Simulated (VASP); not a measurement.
A run of VASP 6.6.1 is set up as follows.

File POSCAR:

```
Fe
1.0
    2.8478054386     -1.6452582032      0.0062100319
    2.8478054386      1.6452582032      0.0062100319
   -1.9031257512      0.0000000000      8.1115153632
Fe
3
Direct
    0.0000000000      0.0000000000      0.5000000000
    0.2223469420      0.2223469420      0.1671327970
    0.7776530580      0.7776530580      0.8328672030
```

Contents of INCAR.step1:

```
SYSTEM = Fe
  PREC = Accurate
  ENCUT = 520
  ISMEAR = 0
  SIGMA = 0.1
  LREAL = .FALSE.
  LASPH = .TRUE.
  NELM = 150
  ISPIN = 2
  MAGMOM = 4 4 4
  LMAXMIX = 4
  NBANDS = 23
  GGA = PE
  ALGO = Normal
  EDIFF = 1E-4
  LWAVE = .TRUE.
  LCHARG = .FALSE.
```

Contents of INCAR.step2:

```
SYSTEM = Fe
  PREC = Accurate
  ENCUT = 520
  EDIFF = 1E-7
  ISMEAR = 0
  SIGMA = 0.1
  LREAL = .FALSE.
  LASPH = .TRUE.
  NELM = 150
  ALGO = Normal
  ISIF = 2
  LWAVE = .FALSE.
  LCHARG = .FALSE.
  ISPIN = 2
  MAGMOM = 4 4 4
  LORBIT = 11
  LMAXMIX = 4
  METAGGA = R2SCAN
  LMIXTAU = .TRUE.
  NBANDS = 23
  ISTART = 1
```

File KPOINTS:

```
regular mesh
0
G
  6 6 2
  0 0 0
```

Potentials or basis: VASP PAW PBE potentials, release 64 (Fe).

Command:

```sh
$ cat potpaw_PBE.64/Fe/POTCAR > POTCAR
$ cp INCAR.step1 INCAR
$ mpirun -np 1 vasp_std > vasp.out
$ cp INCAR.step2 INCAR
$ mpirun -np 1 vasp_std > vasp.out
```

(1) Estimate the largest force.

(2) Estimate the band gap on the k mesh.

(3) Predict the pressure.

(4) Estimate the net moment.

Results:

(1) 0.003 eV/Å.

(2) none (metal or under the smearing width).

(3) -22.1 GPa.

(4) 10.11 μB per cell.

Caveat: the k mesh is coarse (spacing up to 0.39 Å⁻¹), so the values aren't converged; so large a pressure means that the cell lies far from this level's equilibrium, or that cutoff or potentials fall short; the potentials were made for another functional, which shifts forces and pressure.

Time and hardware: the r2SCAN single point behind this (3 atoms in its input) took 11 min of wall time on one MPI rank of Intel Xeon Platinum 8488C (Sapphire Rapids). The host was shared with other jobs.
